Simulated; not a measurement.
**Si3N4: structures and pressure**

Theory: DFT r2SCAN, scalar-relativistic, plane waves, PAW. Settings: cutoff 500 eV, Γ-centred meshes no coarser than 0.19 Å⁻¹ for metals and 0.3 Å⁻¹ for insulators (2π included), Gaussian smearing.

Temperature and zero-point effects are left out. Only the structures computed here compete, so a lower one can exist.   Against the elements the lowest lies at -1.28 eV/atom.

3 of the 3 relaxed structures, chosen for unlike contacts. Contacts of a pair count up to 1.25 times its shortest distance.

| cell | type or group | contacts | shortest Si–N (Å) | V (Å³/atom) | gap on mesh (eV) | ΔE (meV/atom) |
| --- | --- | --- | --- | --- | --- | --- |
| A | Fd-3m | Si: 13.3 Si + 5.3 N; N: 4 Si | 1.77 | 8.25 | 4.03 | 161 |
| B | I-43d | Si: 4 N; N: 3 Si | 1.74 | 9.55 | 4.75 | 100 |
| C | P6_3/m | Si: 8 Si + 4 N; N: 3 Si | 1.73 | 10.40 | 5.01 | 0 |

Question: With H = E + PV at fixed volumes, which structure takes over first under pressure?

Answer: Enthalpies over C in meV/atom, with 1 GPa Å³ = 6.24 meV:

```json
{"P (GPa)": "0", "B": "100", "A": "161"}
{"P (GPa)": "6", "B": "68", "A": "81"}
{"P (GPa)": "19", "B": "-1", "A": "-94"}
```

A (Fd-3m) crosses zero first, at 161 / (6.24 × 2.15) = 12 GPa. This holds only while the pressure stays small beside the bulk moduli; compression, and phases that weren't computed, would shift it.

Run times: 7 of the runs behind this (inputs of 2 to 14 atoms) took 3 s to 2.4 min of wall time each (median 40 s), on 1 to 4 threads of Arm Neoverse V2 or Intel Xeon at 2.5 GHz (Skylake/Cascade Lake), where recorded. Launch command of the longest: `dft run input.yaml --threads 1 --pin off --max-ram 3072MiB --backend cpu --events-out ev --progress --plain --runs-dir out`. Some hosts were shared, and the program was a development build.
